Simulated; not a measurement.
# Equation of state of GdSe under PBEsol

```cif
data_structure
_symmetry_space_group_name_H-M 'Fm-3m'
_symmetry_Int_Tables_number 225
_cell_length_a 5.7710
_cell_length_b 5.7710
_cell_length_c 5.7710
_cell_angle_alpha 90.000
_cell_angle_beta 90.000
_cell_angle_gamma 90.000
_cell_volume 192.20
loop_
_atom_site_label
_atom_site_type_symbol
_atom_site_symmetry_multiplicity
_atom_site_Wyckoff_symbol
_atom_site_fract_x
_atom_site_fract_y
_atom_site_fract_z
_atom_site_occupancy
Gd1 Gd 4 a 0.00000 0.00000 0.00000 1
Se1 Se 4 b 0.50000 0.00000 0.00000 1
```

The cell was scaled at fixed shape and fractions and run with an electronic-structure code, all-electron LAPW, scalar-relativistic; PBEsol, k mesh 8 × 8 × 8 on the cell of 2 atoms, fermi-dirac occupations of 0.05 eV, collinear spin, ferromagnetic start, no spin-orbit coupling. Energies are those that the program minimises, any entropy of the smearing included. For a metal such a mesh isn't converged to the digits shown. The magnetic state is the one that the start led to, which needn't be the lowest. Plain semilocal runs treat an open f shell poorly.

| V (Å³/atom) | energy over the lowest row (meV/atom) |
| --- | --- |
| 22.5835 | 17.988 |
| 23.0640 | 6.532 |
| 23.5445 | 0.739 |
| 24.0250 | 0.000 |
| 24.5055 | ? |
| 24.9860 | 11.617 |
| 25.4665 | 23.049 |

Question: Fit the third-order Birch-Murnaghan form, give V0, B0 and B′, and predict the energy left open.

Answer: With y = (V0/V)^(2/3), E = E0 + (9 V0 B0/16) [(y - 1)³ B′ + (y - 1)² (6 - 4y)]. Least squares through the rows shown give V0 = 23.8570 Å³/atom, E0 = -0.280 meV, B0 = 77.75 GPa (1 eV/Å³ = 160.218 GPa) and B′ = 4.59, with a largest miss of 0.003 meV. At V = 24.5055 the form with these constants gives 3.789 meV; the run gave 3.794 meV an atom.

Run time: the PBEsol equation of state behind this (2 atoms in its input) took 2.2 min (wall time) on 2 threads of AMD EPYC 7R43 (Zen 3). The host was shared with other jobs. The program was a development build.
